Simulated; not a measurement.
Input file:

```yaml
crystal:
  lattice:
    - [3.668505713, 0.0, 0.0]
    - [-1.8342528565, 3.1770191414, 0.0]
    - [0.0, 0.0, 35.4369269362]
  atoms:
    - { symbol: S, position: [0.0, 0.0, 0.2116436342] }
    - { symbol: Sn, position: [0.3333333333, 0.6666666667, 0.253417755] }
    - { symbol: S, position: [0.6666666667, 0.3333333333, 0.2951132549] }
    - { symbol: S, position: [0.0, 0.0, 0.3760580045] }
    - { symbol: Sn, position: [0.6666666667, 0.3333333333, 0.4178321253] }
    - { symbol: S, position: [0.3333333333, 0.6666666667, 0.4595276252] }
    - { symbol: S, position: [0.0, 0.0, 0.5404723748] }
    - { symbol: Sn, position: [0.3333333333, 0.6666666667, 0.5822464956] }
    - { symbol: S, position: [0.6666666667, 0.3333333333, 0.6239419955] }
    - { symbol: S, position: [0.0, 0.0, 0.7048867451] }
    - { symbol: Sn, position: [0.6666666667, 0.3333333333, 0.7466608659] }
    - { symbol: S, position: [0.3333333333, 0.6666666667, 0.7883563658] }
basis:
  ecutwfc: 420
kpoints:
  mp_grid: { grid: [9, 9, 1] }
hamiltonian:
  xc: pbe
  dispersion: d3bj
scf:
  occupations: { method: gaussian, width: 0.05 }
output:
  forces: true
  eigenvalues: true
  write_density: true
  write_potential: true
  elf: true
  volumetric_format: npy
relax:
  adjacent_minimum: "off"
  f_tol: 0.02
  max_steps: 60
efield:
  axis: 3
  dipole_correction: true
  ramp_width: 0.04
```

Command:
```bash
dft run input.yaml --threads 1 --pin off --max-ram 2560MiB --backend cpu --events-out ev --progress --plain --runs-dir out
```

These are results of DFT PBE+D3(BJ), scalar-relativistic, plane waves, PAW, not measurements.

From the run's log, abridged (iterations and final results):

```
SCF iter   1: F=—  HF=-31321.351440 eV  |F-HF|=—  |Δ(HF+E_count)|=         —  Δρ=1.13e-3  dr2=1.70e-2  ethr=1.77e-3  p=-0.007 e·Å  D=-3.12e-3 V/Å  ΔV_dip=0.11 eV  dr2_dipole=1.37e-3  V_vac-E_F(+/−)=5.89/5.78 eV  ⟨swp⟩=9.7  Hψ=3878  notcnv=0  defer=17
efield: sawtooth ramp at fractional position 0.9800 (placed from the atoms, in the widest stretch of the axis that holds none; the zero of the levels goes with the place), width 0.0400; the density the first Hamiltonian is built on has a dipole p = -0.007 e·Å; the dipole correction subtracts the counter field D = -3.12e-3 V/Å, which shifts the + side's vacuum level by +0.11 eV against the − side's; the planar-averaged density in the ramp window peaks in size at 3.5e-5 e/Å³
SCF iter   2: F=—  HF=-31321.346717 eV  |F-HF|=—  |Δ(HF+E_count)|=   4.72e-3  Δρ=8.22e-4  dr2=1.26e-2  ethr=1.64e-5  p=0.010 e·Å  D=4.51e-3 V/Å  ΔV_dip=-0.16 eV  dr2_dipole=1.33e-3  V_vac-E_F(+/−)=5.91/6.07 eV  ⟨swp⟩=2.0  Hψ=1437  notcnv=0  defer=81
SCF iter   3: F=—  HF=-31321.345552 eV  |F-HF|=—  |Δ(HF+E_count)|=   1.16e-3  Δρ=4.33e-4  dr2=1.19e-3  ethr=1.22e-5  p=0.001 e·Å  D=2.50e-4 V/Å  ΔV_dip=-0.01 eV  dr2_dipole=1.68e-4  V_vac-E_F(+/−)=5.92/5.92 eV  ⟨swp⟩=2.0  Hψ=834  notcnv=0  defer=81
SCF iter   4: F=—  HF=-31321.346230 eV  |F-HF|=—  |Δ(HF+E_count)|=   6.78e-4  Δρ=1.89e-4  dr2=2.90e-4  ethr=1.14e-6  p=0.006 e·Å  D=2.47e-3 V/Å  ΔV_dip=-0.09 eV  dr2_dipole=6.33e-5  V_vac-E_F(+/−)=5.91/6.00 eV  ⟨swp⟩=2.0  Hψ=1222  notcnv=0  defer=81
SCF iter   5: F=—  HF=-31321.346371 eV  |F-HF|=—  |Δ(HF+E_count)|=   1.41e-4  Δρ=1.02e-4  dr2=5.77e-5  ethr=2.79e-7  p=0.004 e·Å  D=1.55e-3 V/Å  ΔV_dip=-0.05 eV  dr2_dipole=1.80e-5  V_vac-E_F(+/−)=5.93/5.99 eV  ⟨swp⟩=2.2  Hψ=868  notcnv=0  defer=81
SCF iter   6: F=-31321.346381 eV  HF=-31321.346378 eV  |F-HF|=3.95e-6  |Δ(HF+E_count)|=   6.30e-6  Δρ=5.33e-5  dr2=7.68e-6  ethr=9.62e-9  p=0.004 e·Å  D=1.96e-3 V/Å  ΔV_dip=-0.07 eV  dr2_dipole=5.48e-8  V_vac-E_F(+/−)=5.93/6.00 eV  ⟨swp⟩=21.7  Hψ=8415  notcnv=0
SCF iter   7: F=-31321.346381 eV  HF=-31321.346383 eV  |F-HF|=2.14e-6  |Δ(HF+E_count)|=   5.89e-6  Δρ=1.50e-5  dr2=3.09e-6  ethr=7.38e-9  p=0.004 e·Å  D=1.93e-3 V/Å  ΔV_dip=-0.07 eV  dr2_dipole=1.19e-7  V_vac-E_F(+/−)=5.93/6.00 eV  ⟨swp⟩=12.6  Hψ=6942  notcnv=0
SCF 1 converged in 7 iterations: F = -31321.346381 eV  dr2 = 3.09e-6
relax step   1: F+E_penalty+E_count = -31321.34638130 eV  Δ(F+E_penalty+E_count) = +0.000e0 eV  max|allowed force component| = 3.477e-2 eV/Å  Δτ_max = 0.0000 Å  (7 SCF iters, dr2 threshold 1.00e-5 eV, accepted)
Initial density: handed on by an earlier stage of this run
Initial wavefunctions: those handed on with the density
SCF iter   1: F=—  HF=-31321.346601 eV  |F-HF|=—  |Δ(HF+E_count)|=         —  Δρ=6.64e-4  dr2=1.39e-3  ethr=1.24e-6  p=0.004 e·Å  D=1.93e-3 V/Å  ΔV_dip=-0.07 eV  dr2_dipole=4.16e-5  V_vac-E_F(+/−)=5.94/6.00 eV  ⟨swp⟩=2.1  Hψ=2310  notcnv=0  defer=92
efield: sawtooth ramp at fractional position 0.9800 (handed on by an earlier solve), width 0.0400; the density the first Hamiltonian is built on has a dipole p = 0.004 e·Å; the dipole correction subtracts the counter field D = 1.93e-3 V/Å, which shifts the + side's vacuum level by -0.07 eV against the − side's; the planar-averaged density in the ramp window peaks in size at 8.0e-8 e/Å³
SCF iter   2: F=—  HF=-31321.346446 eV  |F-HF|=—  |Δ(HF+E_count)|=   1.55e-4  Δρ=3.22e-4  dr2=6.66e-4  ethr=1.24e-6  p=0.001 e·Å  D=6.46e-4 V/Å  ΔV_dip=-0.02 eV  dr2_dipole=5.17e-5  V_vac-E_F(+/−)=5.98/6.00 eV  ⟨swp⟩=2.0  Hψ=847  notcnv=0  defer=92
SCF iter   3: F=—  HF=-31321.346416 eV  |F-HF|=—  |Δ(HF+E_count)|=   3.02e-5  Δρ=2.33e-4  dr2=5.42e-4  ethr=6.41e-7  p=0.005 e·Å  D=2.09e-3 V/Å  ΔV_dip=-0.07 eV  dr2_dipole=7.18e-5  V_vac-E_F(+/−)=5.93/6.01 eV  ⟨swp⟩=2.0  Hψ=853  notcnv=0  defer=92
SCF iter   4: F=—  HF=-31321.346355 eV  |F-HF|=—  |Δ(HF+E_count)|=   6.03e-5  Δρ=3.85e-5  dr2=1.35e-5  ethr=5.21e-7  p=0.003 e·Å  D=1.14e-3 V/Å  ΔV_dip=-0.04 eV  dr2_dipole=3.74e-6  V_vac-E_F(+/−)=5.96/6.00 eV  ⟨swp⟩=2.0  Hψ=826  notcnv=0  defer=92
SCF iter   5: F=—  HF=-31321.346330 eV  |F-HF|=—  |Δ(HF+E_count)|=   2.51e-5  Δρ=2.40e-5  dr2=7.73e-6  ethr=1.29e-8  p=0.003 e·Å  D=1.44e-3 V/Å  ΔV_dip=-0.05 eV  dr2_dipole=1.64e-6  V_vac-E_F(+/−)=5.95/6.00 eV  ⟨swp⟩=2.1  Hψ=1004  notcnv=0  defer=92
SCF iter   6: F=—  HF=-31321.346329 eV  |F-HF|=—  |Δ(HF+E_count)|=   7.12e-7  Δρ=1.08e-5  dr2=9.89e-7  ethr=7.43e-9  p=0.003 e·Å  D=1.36e-3 V/Å  ΔV_dip=-0.05 eV  dr2_dipole=9.24e-8  V_vac-E_F(+/−)=5.95/6.00 eV  ⟨swp⟩=2.0  Hψ=796  notcnv=0  defer=92
SCF iter   7: F=—  HF=-31321.346329 eV  |F-HF|=—  |Δ(HF+E_count)|=   5.29e-8  Δρ=4.56e-6  dr2=4.67e-7  ethr=9.51e-10  p=0.003 e·Å  D=1.37e-3 V/Å  ΔV_dip=-0.05 eV  dr2_dipole=1.01e-7  V_vac-E_F(+/−)=5.95/6.00 eV  ⟨swp⟩=2.1  Hψ=927  notcnv=0  defer=92
SCF iter   8: F=-31321.346329 eV  HF=-31321.346329 eV  |F-HF|=7.60e-10  |Δ(HF+E_count)|=   3.89e-8  Δρ=1.20e-6  dr2=7.40e-9  ethr=9.62e-11  p=0.003 e·Å  D=1.34e-3 V/Å  ΔV_dip=-0.05 eV  dr2_dipole=9.97e-11  V_vac-E_F(+/−)=5.95/6.00 eV  ⟨swp⟩=16.5  Hψ=6609  notcnv=0
SCF 2 converged in 8 iterations: F = -31321.346329 eV  dr2 = 7.40e-9
relax step   2: F+E_penalty+E_count = -31321.34632946 eV  Δ(F+E_penalty+E_count) = +5.183e-5 eV  max|allowed force component| = 3.589e-2 eV/Å  Δτ_max = 0.0170 Å  (8 SCF iters, rejected (line search))
SCF iter   1: F=—  HF=-31321.346568 eV  |F-HF|=—  |Δ(HF+E_count)|=         —  Δρ=6.65e-4  dr2=1.41e-3  ethr=1.33e-5  p=0.003 e·Å  D=1.34e-3 V/Å  ΔV_dip=-0.05 eV  dr2_dipole=4.70e-5  V_vac-E_F(+/−)=5.95/6.00 eV  ⟨swp⟩=3.5  Hψ=1876  notcnv=0  defer=92
efield: sawtooth ramp at fractional position 0.9800 (handed on by an earlier solve), width 0.0400; the density the first Hamiltonian is built on has a dipole p = 0.003 e·Å; the dipole correction subtracts the counter field D = 1.34e-3 V/Å, which shifts the + side's vacuum level by -0.05 eV against the − side's; the planar-averaged density in the ramp window peaks in size at 4.0e-8 e/Å³
SCF iter   2: F=—  HF=-31321.346417 eV  |F-HF|=—  |Δ(HF+E_count)|=   1.51e-4  Δρ=3.19e-4  dr2=6.97e-4  ethr=1.35e-6  p=0.006 e·Å  D=2.70e-3 V/Å  ΔV_dip=-0.10 eV  dr2_dipole=6.23e-5  V_vac-E_F(+/−)=5.90/6.00 eV  ⟨swp⟩=1.8  Hψ=1181  notcnv=0  defer=92
SCF iter   3: F=—  HF=-31321.346387 eV  |F-HF|=—  |Δ(HF+E_count)|=   2.98e-5  Δρ=2.36e-4  dr2=5.36e-4  ethr=6.70e-7  p=0.003 e·Å  D=1.17e-3 V/Å  ΔV_dip=-0.04 eV  dr2_dipole=7.69e-5  V_vac-E_F(+/−)=5.96/6.00 eV  ⟨swp⟩=2.0  Hψ=855  notcnv=0  defer=92
SCF iter   4: F=—  HF=-31321.346320 eV  |F-HF|=—  |Δ(HF+E_count)|=   6.76e-5  Δρ=3.74e-5  dr2=1.37e-5  ethr=5.15e-7  p=0.005 e·Å  D=2.15e-3 V/Å  ΔV_dip=-0.08 eV  dr2_dipole=4.06e-6  V_vac-E_F(+/−)=5.93/6.01 eV  ⟨swp⟩=2.0  Hψ=830  notcnv=0  defer=92
SCF iter   5: F=—  HF=-31321.346384 eV  |F-HF|=—  |Δ(HF+E_count)|=   6.44e-5  Δρ=2.11e-5  dr2=6.16e-6  ethr=1.32e-8  p=0.004 e·Å  D=1.86e-3 V/Å  ΔV_dip=-0.07 eV  dr2_dipole=1.56e-6  V_vac-E_F(+/−)=5.94/6.00 eV  ⟨swp⟩=2.2  Hψ=1002  notcnv=0  defer=92
SCF iter   6: F=—  HF=-31321.346384 eV  |F-HF|=—  |Δ(HF+E_count)|=   4.69e-7  Δρ=1.08e-5  dr2=1.11e-6  ethr=5.92e-9  p=0.004 e·Å  D=1.93e-3 V/Å  ΔV_dip=-0.07 eV  dr2_dipole=1.46e-7  V_vac-E_F(+/−)=5.93/6.00 eV  ⟨swp⟩=2.0  Hψ=805  notcnv=0  defer=92
SCF iter   7: F=—  HF=-31321.346384 eV  |F-HF|=—  |Δ(HF+E_count)|=   4.87e-8  Δρ=4.91e-6  dr2=5.33e-7  ethr=1.07e-9  p=0.004 e·Å  D=1.93e-3 V/Å  ΔV_dip=-0.07 eV  dr2_dipole=1.23e-7  V_vac-E_F(+/−)=5.93/6.00 eV  ⟨swp⟩=2.0  Hψ=950  notcnv=0  defer=92
SCF iter   8: F=-31321.346384 eV  HF=-31321.346384 eV  |F-HF|=7.79e-10  |Δ(HF+E_count)|=   4.65e-8  Δρ=1.01e-6  dr2=5.53e-9  ethr=9.62e-11  p=0.004 e·Å  D=1.96e-3 V/Å  ΔV_dip=-0.07 eV  dr2_dipole=4.56e-10  V_vac-E_F(+/−)=5.93/6.00 eV  ⟨swp⟩=16.3  Hψ=6509  notcnv=0
SCF 3 converged in 8 iterations: F = -31321.346384 eV  dr2 = 5.53e-9
relax step   3: F+E_penalty+E_count = -31321.34638366 eV  Δ(F+E_penalty+E_count) = -2.365e-6 eV  max|allowed force component| = 3.516e-2 eV/Å  Δτ_max = 0.0000 Å  (8 SCF iters, accepted)
SCF iter   1: F=—  HF=-31321.346606 eV  |F-HF|=—  |Δ(HF+E_count)|=         —  Δρ=6.67e-4  dr2=1.45e-3  ethr=1.36e-5  p=0.004 e·Å  D=1.96e-3 V/Å  ΔV_dip=-0.07 eV  dr2_dipole=4.64e-5  V_vac-E_F(+/−)=5.94/6.01 eV  ⟨swp⟩=3.5  Hψ=1886  notcnv=0  defer=92
efield: sawtooth ramp at fractional position 0.9800 (handed on by an earlier solve), width 0.0400; the density the first Hamiltonian is built on has a dipole p = 0.004 e·Å; the dipole correction subtracts the counter field D = 1.96e-3 V/Å, which shifts the + side's vacuum level by -0.07 eV against the − side's; the planar-averaged density in the ramp window peaks in size at 3.7e-8 e/Å³
SCF iter   2: F=—  HF=-31321.346462 eV  |F-HF|=—  |Δ(HF+E_count)|=   1.45e-4  Δρ=3.20e-4  dr2=7.52e-4  ethr=1.39e-6  p=0.001 e·Å  D=6.05e-4 V/Å  ΔV_dip=-0.02 eV  dr2_dipole=5.97e-5  V_vac-E_F(+/−)=5.99/6.01 eV  ⟨swp⟩=1.8  Hψ=1178  notcnv=0  defer=92
SCF iter   3: F=—  HF=-31321.346421 eV  |F-HF|=—  |Δ(HF+E_count)|=   4.11e-5  Δρ=2.40e-4  dr2=5.40e-4  ethr=7.23e-7  p=0.005 e·Å  D=2.05e-3 V/Å  ΔV_dip=-0.07 eV  dr2_dipole=6.66e-5  V_vac-E_F(+/−)=5.93/6.01 eV  ⟨swp⟩=2.0  Hψ=855  notcnv=0  defer=92
SCF iter   4: F=—  HF=-31321.346357 eV  |F-HF|=—  |Δ(HF+E_count)|=   6.31e-5  Δρ=3.75e-5  dr2=1.41e-5  ethr=5.19e-7  p=0.003 e·Å  D=1.14e-3 V/Å  ΔV_dip=-0.04 eV  dr2_dipole=3.75e-6  V_vac-E_F(+/−)=5.96/6.00 eV  ⟨swp⟩=2.0  Hψ=826  notcnv=0  defer=92
SCF iter   5: F=—  HF=-31321.346331 eV  |F-HF|=—  |Δ(HF+E_count)|=   2.65e-5  Δρ=2.12e-5  dr2=5.97e-6  ethr=1.36e-8  p=0.003 e·Å  D=1.42e-3 V/Å  ΔV_dip=-0.05 eV  dr2_dipole=1.27e-6  V_vac-E_F(+/−)=5.95/6.00 eV  ⟨swp⟩=2.1  Hψ=1011  notcnv=0  defer=92
SCF iter   6: F=—  HF=-31321.346330 eV  |F-HF|=—  |Δ(HF+E_count)|=   4.36e-7  Δρ=1.08e-5  dr2=1.04e-6  ethr=5.74e-9  p=0.003 e·Å  D=1.35e-3 V/Å  ΔV_dip=-0.05 eV  dr2_dipole=9.68e-8  V_vac-E_F(+/−)=5.95/6.00 eV  ⟨swp⟩=2.0  Hψ=768  notcnv=0  defer=92
SCF iter   7: F=—  HF=-31321.346331 eV  |F-HF|=—  |Δ(HF+E_count)|=   3.63e-8  Δρ=4.66e-6  dr2=3.71e-7  ethr=1.00e-9  p=0.003 e·Å  D=1.35e-3 V/Å  ΔV_dip=-0.05 eV  dr2_dipole=1.06e-7  V_vac-E_F(+/−)=5.96/6.00 eV  ⟨swp⟩=2.0  Hψ=956  notcnv=0  defer=92
SCF iter   8: F=-31321.346330 eV  HF=-31321.346330 eV  |F-HF|=2.21e-9  |Δ(HF+E_count)|=   2.50e-8  Δρ=1.27e-6  dr2=7.44e-9  ethr=9.62e-11  p=0.003 e·Å  D=1.33e-3 V/Å  ΔV_dip=-0.05 eV  dr2_dipole=3.95e-11  V_vac-E_F(+/−)=5.96/6.00 eV  ⟨swp⟩=16.2  Hψ=6481  notcnv=0
SCF 4 converged in 8 iterations: F = -31321.346330 eV  dr2 = 7.44e-9
relax step   4: F+E_penalty+E_count = -31321.34633048 eV  Δ(F+E_penalty+E_count) = +5.318e-5 eV  max|allowed force component| = 3.667e-2 eV/Å  Δτ_max = 0.0173 Å  (8 SCF iters, rejected (line search))
SCF iter   1: F=—  HF=-31321.346597 eV  |F-HF|=—  |Δ(HF+E_count)|=         —  Δρ=4.93e-4  dr2=6.52e-4  ethr=7.41e-6  p=0.003 e·Å  D=1.33e-3 V/Å  ΔV_dip=-0.05 eV  dr2_dipole=1.01e-5  V_vac-E_F(+/−)=5.95/6.00 eV  ⟨swp⟩=3.2  Hψ=1932  notcnv=0  defer=92
efield: sawtooth ramp at fractional position 0.9800 (handed on by an earlier solve), width 0.0400; the density the first Hamiltonian is built on has a dipole p = 0.003 e·Å; the dipole correction subtracts the counter field D = 1.33e-3 V/Å, which shifts the + side's vacuum level by -0.05 eV against the − side's; the planar-averaged density in the ramp window peaks in size at 4.6e-8 e/Å³
SCF iter   2: F=—  HF=-31321.346508 eV  |F-HF|=—  |Δ(HF+E_count)|=   8.83e-5  Δρ=2.38e-4  dr2=2.67e-4  ethr=6.27e-7  p=0.004 e·Å  D=1.96e-3 V/Å  ΔV_dip=-0.07 eV  dr2_dipole=1.31e-5  V_vac-E_F(+/−)=5.93/6.00 eV  ⟨swp⟩=1.3  Hψ=1048  notcnv=0  defer=92
SCF iter   3: F=—  HF=-31321.346502 eV  |F-HF|=—  |Δ(HF+E_count)|=   6.64e-6  Δρ=1.60e-4  dr2=2.74e-4  ethr=2.57e-7  p=0.003 e·Å  D=1.11e-3 V/Å  ΔV_dip=-0.04 eV  dr2_dipole=3.16e-5  V_vac-E_F(+/−)=5.96/6.00 eV  ⟨swp⟩=2.0  Hψ=857  notcnv=0  defer=92
SCF iter   4: F=—  HF=-31321.346468 eV  |F-HF|=—  |Δ(HF+E_count)|=   3.35e-5  Δρ=2.31e-5  dr2=5.37e-6  ethr=2.57e-7  p=0.004 e·Å  D=1.76e-3 V/Å  ΔV_dip=-0.06 eV  dr2_dipole=2.41e-6  V_vac-E_F(+/−)=5.94/6.00 eV  ⟨swp⟩=2.0  Hψ=830  notcnv=0  defer=92
SCF iter   5: F=—  HF=-31321.346519 eV  |F-HF|=—  |Δ(HF+E_count)|=   5.06e-5  Δρ=1.56e-5  dr2=4.45e-6  ethr=5.17e-9  p=0.003 e·Å  D=1.51e-3 V/Å  ΔV_dip=-0.05 eV  dr2_dipole=1.67e-6  V_vac-E_F(+/−)=5.95/6.00 eV  ⟨swp⟩=2.1  Hψ=1019  notcnv=0  defer=92
SCF iter   6: F=—  HF=-31321.346518 eV  |F-HF|=—  |Δ(HF+E_count)|=   4.50e-7  Δρ=7.61e-6  dr2=7.34e-7  ethr=4.28e-9  p=0.004 e·Å  D=1.58e-3 V/Å  ΔV_dip=-0.06 eV  dr2_dipole=2.24e-7  V_vac-E_F(+/−)=5.95/6.00 eV  ⟨swp⟩=2.0  Hψ=760  notcnv=0  defer=92
SCF iter   7: F=—  HF=-31321.346518 eV  |F-HF|=—  |Δ(HF+E_count)|=   1.61e-8  Δρ=3.12e-6  dr2=2.51e-7  ethr=7.06e-10  p=0.004 e·Å  D=1.60e-3 V/Å  ΔV_dip=-0.06 eV  dr2_dipole=6.18e-8  V_vac-E_F(+/−)=5.95/6.00 eV  ⟨swp⟩=2.0  Hψ=928  notcnv=0  defer=92
SCF iter   8: F=-31321.346518 eV  HF=-31321.346518 eV  |F-HF|=4.00e-11  |Δ(HF+E_count)|=   2.58e-8  Δρ=6.11e-7  dr2=2.31e-9  ethr=9.62e-11  p=0.004 e·Å  D=1.62e-3 V/Å  ΔV_dip=-0.06 eV  dr2_dipole=2.21e-10  V_vac-E_F(+/−)=5.95/6.00 eV  ⟨swp⟩=16.8  Hψ=6137  notcnv=0
SCF 5 converged in 8 iterations: F = -31321.346518 eV  dr2 = 2.31e-9
relax step   5: F+E_penalty+E_count = -31321.34651841 eV  Δ(F+E_penalty+E_count) = -1.347e-4 eV  max|allowed force component| = 3.841e-3 eV/Å  Δτ_max = 0.0083 Å  (8 SCF iters, accepted)
WARN: The output density's exchange-correlation potential varies sharply where the density is thin. Do not read a vacuum level from v_tot or v_xc, or from such a field of the output density. On a cell that repeats whose density bears no net charge and no dipole along the vacuum's axis use v_es (v_loc + v_h of the components); under efield.dipole_correction with no amplitude use v_es + v_field, which holds any external_charges[].barrier, or the levels of the report's work_function block, which leave it out; under a non-zero efield.amplitude the vacuum is tilted and has no level; on a cell that repeats and bears such a dipole with no correction it is tilted too, and efield.dipole_correction wi ...
SCF converged after 8 iterations
Free energy (F): -31321.346518 eV
Harris-Foulkes:  -31321.346518 eV  (|F-HF|=4.00e-11)
Internal energy: -31321.346518 eV  (E = F + TS)
E sigma→0 (E₀):  -31321.346518 eV
Fermi energy:    2.665949 eV
Dipole field:    D = 0.001630 V/Å  (p = 0.003720 e·Å, saw-weighted, corrected)
Work function:   Φ+ = 5.9456 eV   Φ− = 6.0033 eV
Levels:          The Fermi level and band energies are counted from a zero that moves with the ramp; work functions are not
--- Per-component energies (eV) ---
  E_band       = -939.725174
  E_kinetic    = 1601.547216
  E_local      = -68216.091493  (includes V_loc(G=0)·N_el)
  E_nonlocal   = 107.985259
  E_hartree    = 34070.543111
  E_xc         = -2298.630364
  E_vxc        = -1074.711062  (∫ρ·V_xc dr)
  E_paw        = -21372.798242  (= ΣΔE_a)
  E_vpaw       = -1499.539686  (= ΣTr[D̂ρ^β])
  E_aug_tail   = 0.000011  (compensation charges beyond the density's cutoff)
  E_efield     = 0.000003  (sawtooth field / dipole correction)
  E_vefield    = -0.000100  (∫n·V_field dr)
  E_ewald      = 24789.721128
  E_disp       = -3.623147  (pairwise vdW)
  E_smearing   =  0.000000  (= −TS)
--- Forces (eV/Å), atoms counted from 1 ---
  atom   1  S      0.00000000     0.00000000     0.00219739
  atom   2  Sn     0.00000000     0.00000000    -0.00093403
  atom   3  S      0.00000000     0.00000000    -0.00384223
  atom   4  S      0.00000000     0.00000000    -0.00025808
  atom   5  Sn     0.00000000     0.00000000     0.00064945
  atom   6  S      0.00000000     0.00000000     0.00173462
  atom   7  S      0.00000000     0.00000000    -0.00168317
  atom   8  Sn     0.00000000     0.00000000    -0.00031647
  atom   9  S      0.00000000     0.00000000    -0.00001870
  atom  10  S      0.00000000     0.00000000     0.00234142
  atom  11  Sn     0.00000000     0.00000000     0.00280014
  atom  12  S      0.00000000     0.00000000    -0.00268085
--- Band table (eV; the first three rows and the last of 12) ---
  k-point 0: bands = ["-18.9351", "-18.9351", "-18.9203", "-18.9203", "-18.9014", "-18.9014", "-18.8942", "-18.8800", "-18.8761", "-18.8761", "-18.8694", "-18.8694", "-18.8611", "-18.8547", "-18.8547", "-18.8358", "-18.8358", "-18.8347", "-18.8100", "-18.8100", "-11.6716", "-11.6082", "-11.5428", "-11.4889", "-10.0199", "-9.8973", "-9.7685", "-9.6743", "-3.5307", "-3.2689", "-2.9257", "-2.6253", "0.2866", "0.7512", "1.2828", "1.2828", "1.3271", "1.3271", "1.3326", "1.3729", "1.3729", "1.4224", "1.4224", "1.6631", "1.6631", "1.7214", "1.7214", "1.7658", "1.7658", "1.8088", "1.8088", "1.8618", "3.9482", "4.2809", "4.6766", "4.9737", "5.6206", "5.6702", "5.7176", "5.7609", "7.2196", "7.2196", " ...
  k-point 1: bands = ["-18.9421", "-18.9280", "-18.9274", "-18.9132", "-18.9084", "-18.8943", "-18.8889", "-18.8830", "-18.8747", "-18.8743", "-18.8692", "-18.8689", "-18.8595", "-18.8558", "-18.8543", "-18.8406", "-18.8354", "-18.8294", "-18.8149", "-18.8097", "-11.5364", "-11.4735", "-11.4085", "-11.3548", "-9.9174", "-9.7978", "-9.6729", "-9.5817", "-3.4999", "-3.2713", "-2.9842", "-2.7479", "0.1568", "0.2769", "0.3748", "0.5169", "0.6108", "0.8742", "0.9179", "0.9704", "1.0230", "1.0720", "1.1212", "1.2209", "1.2760", "1.3411", "1.6117", "1.7286", "1.7990", "1.8609", "1.9103", "1.9520", "4.5596", "4.7065", "4.8744", "4.9885", "6.2492", "6.2802", "6.3081", "6.3463", "7.1735", "7.2328", "7 ...
  k-point 2: bands = ["-18.9626", "-18.9482", "-18.9293", "-18.9130", "-18.9034", "-18.8984", "-18.8881", "-18.8795", "-18.8734", "-18.8712", "-18.8653", "-18.8567", "-18.8545", "-18.8538", "-18.8502", "-18.8378", "-18.8313", "-18.8286", "-18.8118", "-18.8060", "-11.1444", "-11.0830", "-11.0200", "-10.9674", "-9.6489", "-9.5402", "-9.4293", "-9.3487", "-3.5552", "-3.4407", "-3.3212", "-3.2381", "-1.1440", "-1.0132", "-0.8541", "-0.7510", "0.0959", "0.1601", "0.2782", "0.3318", "0.3899", "0.4486", "0.4788", "0.4995", "0.7944", "1.2232", "1.6280", "1.6569", "1.7490", "1.8396", "1.9062", "1.9124", "4.4284", "4.5259", "4.6395", "4.7297", "6.5955", "6.7152", "6.8764", "7.0028", "7.9870", "8.0114" ...
  k-point 11: bands = ["-18.9551", "-18.9547", "-18.9409", "-18.9408", "-18.9221", "-18.9218", "-18.8958", "-18.8952", "-18.8702", "-18.8702", "-18.8549", "-18.8549", "-18.8457", "-18.8360", "-18.8360", "-18.8313", "-18.8124", "-18.8111", "-18.8111", "-18.7862", "-9.2913", "-9.2796", "-9.2755", "-9.2610", "-9.2554", "-9.2428", "-9.2342", "-9.1841", "-5.0545", "-5.0501", "-5.0356", "-4.9891", "-1.9573", "-1.8124", "-1.8096", "-1.8000", "-1.7259", "-1.7075", "-1.6312", "-1.4850", "-1.2995", "-1.2929", "-1.2171", "-1.2049", "0.7140", "1.0218", "1.1131", "1.1251", "1.1872", "1.1970", "1.3731", "1.6450", "4.4819", "4.4987", "4.5566", "4.5738", "7.4556", "7.8133", "7.8519", "7.8660", "7.9520", "8. ...
--- Relaxed structure (5 steps of the walk, 3 accepted, 0 SCFs on fresh bases) ---
  F+E_penalty+E_count = -31321.34651841 eV   max|allowed force component| = 3.841e-3 eV/Å
  atoms:
    - { symbol: S, position: [0.0, 0.0, 0.21140841] }
    - { symbol: Sn, position: [0.33333333, 0.66666666, 0.25324933] }
    - { symbol: S, position: [0.66666666, 0.33333333, 0.29501445] }
    - { symbol: S, position: [0.0, 0.0, 0.37603507] }
    - { symbol: Sn, position: [0.66666666, 0.33333333, 0.41779730] }
    - { symbol: S, position: [0.33333333, 0.66666666, 0.45949802] }
    - { symbol: S, position: [0.0, 0.0, 0.54052588] }
    - { symbol: Sn, position: [0.33333333, 0.66666666, 0.58228711] }
    - { symbol: S, position: [0.66666666, 0.33333333, 0.62398958] }
    - { symbol: S, position: [0.0, 0.0, 0.70499700] }
    - { symbol: Sn, position: [0.66666666, 0.33333333, 0.74677685] }
    - { symbol: S, position: [0.33333333, 0.66666666, 0.78857817] }
```

The relaxation met its thresholds.

It took 3 min on 1 thread of Intel(R) Xeon(R) Platinum 8259CL CPU @ 2.50GHz (Skylake/Cascade Lake), with other jobs on the host, peak memory 0.71 GiB.